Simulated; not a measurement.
Input and command of a plane-wave DFT calculation:

```yaml
crystal:
  lattice:
    - [2.9763144545, 0.0, 0.0]
    - [0.0, 2.9763144545, 0.0]
    - [0.0, 0.0, 2.9763144545]
  atoms:
    - { symbol: Al, position: [0.0, 0.0, 0.0] }
    - { symbol: Ru, position: [0.5, 0.5, 0.5] }
basis:
  ecutwfc: 420
kpoints:
  mp_grid: { grid: [18, 18, 18] }
hamiltonian:
  xc: pbesol
scf:
  occupations: { method: gaussian, width: 0.1 }
output:
  forces: true
  stress: true
  eigenvalues: true
```

```bash
dft run input.yaml --threads 1 --pin off --max-ram 2560MiB --backend cpu --events-out ev --progress --plain --runs-dir out
```

Processor: Intel(R) Xeon(R) Platinum 8375C CPU @ 2.90GHz (Ice Lake), 1 thread, on a host shared with other jobs.

Question: Estimate time, memory and problem size.

Answer: About 3.3 s on 1 thread of Intel(R) Xeon(R) Platinum 8375C CPU @ 2.90GHz (Ice Lake) (shared host), peak memory 0.41 GiB. It solves 14 bands at 220 k points (the mesh reduced by symmetry) with about 485 plane waves, in 6 SCF iterations.
